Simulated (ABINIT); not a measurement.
A run of ABINIT 10.8.3 (patched build) is set up as follows.

run.abi

```
# Datasets: one volume each
ndtset 7
getwfk -1
scalecart1 3*0.9795861087
scalecart2 3*0.9864848297
scalecart3 3*0.9932883884
scalecart4 3*1.0000000000
scalecart5 3*1.0066227096
scalecart6 3*1.0131594038
scalecart7 3*1.0196128224

# Pseudopotentials
pp_dirpath "./"
pseudos "Sn.LDA_PW-JTH.xml, S.LDA_PW-JTH.xml"

# Structure
acell 8.7260146589 8.7260146589 8.7260146589
rprim
     0.0000000000     0.7071067812     0.7071067812
     0.7071067812     0.0000000000     0.7071067812
     0.7071067812     0.7071067812     0.0000000000
ntypat 2
znucl 50 16
natom 2
typat 1 2
xred
     0.0000000000     0.0000000000     0.0000000000
     0.2500000000     0.2500000000     0.2500000000

# Plane-wave basis
ecut 598.650497 eV
pawecutdg 44.0

# k points
kptopt 1
ngkpt 7 7 7
nshiftk 1
shiftk 0.0 0.0 0.0

# Exchange and correlation
ixc 7

# Bands and occupations
nband 14
occopt 3
tsmear 0.05 eV

# SCF cycle
nstep 100
tolvrs 1.0e-9

# Output
iomode 3
prtwf 1
prtden 0
prteig 0
prtebands 0
enunit 2
```

Potentials or basis: JTH PAW LDA v2.0.

Command:

```console
$ abinit run.abi > log 2>&1
```

Q: Estimate the equilibrium volume.

A: 31.91 Å³/atom (rough: see the caveat).

Q: Estimate the bulk modulus.

A: 38 GPa (rough).

Energy against volume, from the lowest point:
| volume (Å³/atom) | energy (meV/atom) |
| --- | --- |
| 32.722 | 0.00 |
| 33.418 | 5.52 |
| 34.114 | 14.00 |
| 34.810 | 25.18 |
| 35.506 | 38.91 |
| 36.203 | 54.92 |
| 36.899 | 73.01 |

Caveat: pressures at fixed basis lie under the slope of the energies; the minimum lies near or beyond the end of the volumes run.

Cost: the LDA equation of state behind this (2 atoms in its input) took 6.5 min (wall time) on one thread of AMD EPYC 7571. The host was shared with other jobs.
